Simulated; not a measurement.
**ZrZnN2: the cell at several levels of theory**

The task here is to estimate one member of a computed series from the others.

The runs shown are made with an electronic-structure code. PAW datasets, plane waves, zero pressure. Spin-unpolarised throughout; all numbers are computed.

## Starting point

The symmetry is P3m1 (No. 156, trigonal); a = 3.281 Å, c = 5.282 Å in the conventional setting, 12.31 Å³ an atom. Around Zr lie 6 N at 2.13–2.33 Å; around Zn lie 4 N at 1.94–2.14 Å; around N lie 3 Zn at 2.14 Å and 3 Zr at 2.33 Å; around N lie 1 Zn at 1.94 Å and 3 Zr at 2.13 Å.

Structure file:

```
CELL_PARAMETERS angstrom
3.28126 0.00000 0.00000
-1.64063 2.84165 0.00000
0.00000 0.00000 5.28227
ATOMIC_POSITIONS crystal
Zr 0.00000 0.00000 0.00213
Zn 0.66667 0.33333 0.45003
N 0.33333 0.66667 0.26049
N 0.66667 0.33333 0.81732
```

Set-up of the first run:

input.yaml

```yaml
crystal:
  lattice:
    - [3.2812552765, 0.0, 0.0]
    - [-1.6406276382, 2.8416504257, 0.0]
    - [0.0, 0.0, 5.28227338]
  atoms:
    - { symbol: Zr, position: [0.0, 0.0, 0.00213068] }
    - { symbol: Zn, position: [0.66666667, 0.33333333, 0.45002818] }
    - { symbol: "N", position: [0.33333333, 0.66666667, 0.26048738] }
    - { symbol: "N", position: [0.66666667, 0.33333333, 0.81732377] }
kpoints:
  mp_grid: { grid: [12, 12, 4] }
hamiltonian:
  xc: pbe
scf:
  occupations: { method: fermi_dirac, width: 0.02 }
relax:
  f_tol: 0.005
  cell: {}
```

Run with:

```sh
> dft run input.yaml --threads 2 --pin off --max-ram 2211MiB --backend cpu --events-out ev --progress --plain --runs-dir out
```

Among the steps run: Relaxing with PBE; Relaxation with r2SCAN; Relaxing with PBEsol; LDA: cell and atoms; Relaxing with HSE06.

One table of the session follows, with a row left open; its other results are not shown here.

| level | a (Å) | c (Å) | volume (Å³/atom) |
| --- | --- | --- | --- |
| PBE | 3.295 | 5.311 | 12.482 |
| r2SCAN | ? | ? | ? |
| PBEsol | 3.262 | 5.238 | 12.064 |
| LDA | 3.238 | 5.181 | 11.761 |
| HSE06 | 3.272 | 5.284 | 12.246 |

**Question.** Estimate the row for r2SCAN.

As computed: a (Å): 3.279; c (Å): 5.275; volume (Å³/atom): 12.279. In the column «a (Å)» it lies between HSE06 (3.272) and PBE (3.295).

In words: The first relaxation changed the volume by +1.4 % from the start. The volume runs from LDA (least) to PBE (most), a spread of 6.1 %, or 2.0 % in length if all axes shared it alike. The meshes differ: PBE 12×12×4, r2SCAN 12×12×4, PBEsol 12×12×4, LDA 12×12×4, HSE06 6×6×4.

Wall time of the runs with 4 atoms in the input: PBEsol relaxation, 52 s; LDA relaxation, 52 s; PBE relaxation, 55 s; r2SCAN relaxation, 1.7 min; HSE06 relaxation, 6.5 min. They ran on 2 threads of Arm Neoverse N1. Each time covers all that its run computed. The hosts were shared, so the times are rough. The program was a development build.
